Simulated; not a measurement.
# Relaxation of SrTl

Computed with DFT PBEsol, scalar-relativistic, plane waves, PAW. Settings: 420 eV cutoff, 14×14×14 k-mesh, Gaussian smearing of 0.10 eV, no spin polarisation.

What was changed: biaxial strain in the a-b plane, c and atoms relaxed: -2.0 %.

Spin–orbit coupling is left out, which can shift energies with elements as heavy as these.

Command:

```bash
dft run input.yaml --threads 1 --pin off --max-ram 2560MiB --backend cpu --events-out ev --progress --plain --runs-dir out
```

Input:

```yaml
crystal:
  lattice:
    - [3.9410041702, 0.0, 0.0]
    - [0.0, 3.9410041702, 0.0]
    - [0.0, 0.0, 4.0696900206]
  atoms:
    - { symbol: Sr, position: [0.0, 0.0, 0.0] }
    - { symbol: Tl, position: [0.5, 0.5, 0.5] }
basis:
  ecutwfc: 420
kpoints:
  mp_grid: { grid: [14, 14, 14] }
hamiltonian:
  xc: pbesol
scf:
  occupations: { method: gaussian, width: 0.1 }
output:
  forces: true
  stress: true
  eigenvalues: true
relax:
  adjacent_minimum: "off"
  f_tol: 0.008
  max_steps: 40
  cell: { stress_tol: 0.015, fix: [a, b, gamma] }
```

F is the free energy. Steps run on the plane waves of an earlier cell, but the last one, and at times one on the way, on a freshly chosen basis, so a repeated geometry can differ a little in energy. The held parts of the cell keep their stress, so P needn't end at zero.

Steps:

| step | F − F(1) (eV) | largest force component (eV/Å) | V (Å³/atom) | P (GPa) |
| --- | --- | --- | --- | --- |
| 1 | 0.0000 | 0.000 | 31.604 | 0.87 |
| 2 | -0.0002 | 0.000 | 31.696 | 0.77 |
| 3 | -0.0002 | 0.000 | 31.758 | 0.70 |
| 4 | -0.0002 | 0.000 | 31.758 | 0.70 |

Relaxed structure:

```
CELL_PARAMETERS angstrom
3.94100 0.00000 0.00000
0.00000 3.94100 0.00000
0.00000 0.00000 4.08954
ATOMIC_POSITIONS crystal
Sr 0.00000 0.00000 0.00000
Tl 0.50000 0.50000 0.50000
```

Symmetry: P4/mmm, No. 123, tetragonal system. Conventional cell: a = 3.941 Å, b = 3.941 Å, c = 4.090 Å, α = 90.00°, β = 90.00°, γ = 90.00°. Sr (site symmetry 4/mmm) has 8 Tl at 3.46 Å and 4 Sr at 3.94 Å as nearest neighbours. Tl (site symmetry 4/mmm) has 8 Sr at 3.46 Å and 4 Tl at 3.94 Å as nearest neighbours.

The run converged. Time: 31 s on 1 thread of Intel(R) Xeon(R) 6975P-C (Granite Rapids) (shared host), peak memory 0.6 GiB.